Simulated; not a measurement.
One atom moved along a line in W2N

Method: DFT PBEsol, scalar-relativistic, plane waves, PAW. The runs took a 420 eV cutoff, a Γ-centred 18×18×4 mesh and Gaussian smearing (0.15 eV). Spin–orbit coupling is left out, which can shift energies with elements as heavy as these. No spin polarisation. Energies are free energies at this smearing, counted from the undisturbed cell; pressure is positive in compression.

Reference structure (relaxed at this level; with this scan's settings it stands at 0.2 GPa; it needn't be the usual structure):

```
W N
1.0
     2.80246    0.00000    0.00000
    -1.40123    2.42701    0.00000
     0.00000    0.00000   17.45168
W N
6 3
Direct
  0.00000 0.00000 0.07593
  0.00000 0.00000 0.92407
  0.33333 0.66667 0.26252
  0.66667 0.33333 0.73748
  0.33333 0.66667 0.41761
  0.66667 0.33333 0.58239
  0.00000 0.00000 0.50000
  0.33333 0.66667 0.15068
  0.66667 0.33333 0.84932
```

Atom 7 (N) is moved by x along the Cartesian unit vector (-0.647, -0.374, -0.664); the cell and all other atoms stay fixed. The cell is metallic on the mesh throughout.

| x (Å) | ΔE (meV/cell) | force along x on the moved atoms (eV/Å) | pressure (GPa) |
| --- | --- | --- | --- |
| -0.3000 | ? | 4.71 | ? |
| -0.1000 | 56.5 | 1.16 | 0.6 |
| 0.0000 | 0.0 | 0.00 | 0.2 |
| 0.0500 | 13.9 | -0.56 | 0.3 |
| 0.1500 | 130.9 | -1.84 | 1.0 |
| 0.2000 | 241.9 | -2.63 | 1.6 |
| 0.2500 | 396.2 | ? | ? |

By symmetry 0.3000 repeats -0.3000, -0.2000 repeats 0.2000, 0.1000 repeats -0.1000 in energy, with the opposite slope along the path.

(1) Give the withheld values.

Results:

(1) ΔE (meV/cell) at x (Å) = -0.3000: 602.3; pressure (GPa) at x (Å) = -0.3000: 3.5; force along x on the moved atoms (eV/Å) at x (Å) = 0.2500: -3.57; pressure (GPa) at x (Å) = 0.2500: 2.5.

Timing: 7 of the runs behind this (PBEsol single point; inputs of 9 atoms) took 34 to 86 s of wall time each (median 60 s), on 2 threads of Intel Xeon 6975P-C (Granite Rapids) or Intel Xeon Platinum 8375C (Ice Lake). Launch command: `dft run input.yaml --threads 2 --pin off --max-ram 5120MiB --backend cpu --events-out ev --progress --plain --runs-dir out`. The hosts were shared with other jobs. The program was a development build.
